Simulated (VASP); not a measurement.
**VASP 6.6.1 run: HCl**

INCAR

```
NSW = 0
LCHARG = .FALSE.
SIGMA = 0.02
ISMEAR = -1
NBANDS = 11
LREAL = .TRUE.
LASPH = .TRUE.
NELECT = 8.02
IBRION = -1
EDIFF = 1E-7
GGA = PE
PREC = Medium
NELM = 68
ENCUT = 520
LWAVE = .FALSE.
ISIF = 2
```

KPOINTS

```
KPOINTS created by Atomic Simulation Environment
0
Gamma
10 10 10
0 0 0
```

POSCAR

```
H  Cl
 1.0000000000000000
     0.0000000000000000    3.4610167782999999    3.4019501317000000
     1.5541321423000001    0.0000000000000000    3.4019501317000000
     1.5541321423000001    3.4610167782999999    0.0000000000000000
 H   Cl
   1   1
Cartesian
  0.0000000000000000  0.0000000000000000  0.0000000000000000
  1.5541321422999999  3.4610167782999994  3.4019501316999996
```

The recommended PBE PAW datasets give the neutral cell 8 valence electrons.

Command

```
mpirun -np 1 vasp_std
```

Predict the outcome of this run.

It converged. Results: pressure 1.2 GPa.

OSZICAR

```
N       E                     dE             d eps       ncg     rms          rms(c)
DAV:   1     0.292662950414E+02    0.29266E+02   -0.31554E+03  3778   0.566E+02
DAV:   2    -0.394470365878E+01   -0.33211E+02   -0.31980E+02  4691   0.113E+02
DAV:   3    -0.559587267750E+01   -0.16512E+01   -0.16490E+01  4690   0.267E+01
DAV:   4    -0.560738135145E+01   -0.11509E-01   -0.11508E-01  4645   0.258E+00
DAV:   5    -0.560750414601E+01   -0.12279E-03   -0.12279E-03  4972   0.252E-01    0.476E+00
DAV:   6    -0.555344733683E+01    0.54057E-01   -0.13691E-01  4374   0.163E+00    0.312E+00
DAV:   7    -0.555498602479E+01   -0.15387E-02   -0.61095E-02  4408   0.125E+00    0.944E-01
DAV:   8    -0.555616704366E+01   -0.11810E-02   -0.52653E-03  4455   0.407E-01    0.833E-02
DAV:   9    -0.555622879271E+01   -0.61749E-04   -0.98026E-05  4799   0.716E-02    0.260E-02
DAV:  10    -0.555626505335E+01   -0.36261E-04   -0.33756E-05  4307   0.416E-02    0.688E-03
DAV:  11    -0.555626510005E+01   -0.46695E-07   -0.10192E-06  5626   0.573E-03    0.510E-03
DAV:  12    -0.555626529379E+01   -0.19375E-06   -0.16461E-07  4283   0.286E-03    0.617E-04
DAV:  13    -0.555626529821E+01   -0.44165E-08   -0.46945E-09  2584   0.451E-04
   1 F= -.55562653E+01 E0= -.55560761E+01  d E =-.378388E-03
```

Standard output (part)

```
POSCAR found type information on POSCAR H Cl
 POSCAR found :  2 types and       2 ions
|     You have a (more or less) 'small supercell' and for smaller cells       |
|     it is recommended to use the reciprocal-space projection scheme!        |
|     The real-space optimization is not efficient for small cells and it     |
|     is also less accurate ...                                               |
|     Therefore, set LREAL=.FALSE. in the INCAR file.                         |
|     The real-space projection scheme for the treatment of the non-local     |
|     real-space optimization of all non-local projectors! BE WARNED that     |
|     a calculation using the real-space projection scheme together with      |
|     non-local projectors which were not real-space optimized (according     |
|     to the plane-wave cutoff used in this calculation) might give more      |
|     or less inaccurate results. I hope you know what you are doing.         |
 LDA part: xc-table for (Slater+PW92), standard interpolation
 POSCAR, INCAR and KPOINTS ok, starting setup
 WAVECAR not read
 entering main loop
 the old and the new charge density differ
    0.476E+00
```

The cell is charged and sits in a uniform background.

On sound settings PBE gives a gap of 2.39 eV on its mesh and a pressure of -0.1 GPa for the intended cell.

Cost: the VASP run behind this (2 atoms in its input) took 43 s (wall time) on one MPI rank of Intel Xeon Platinum 8488C. The host was shared with other jobs, which can slow a run.
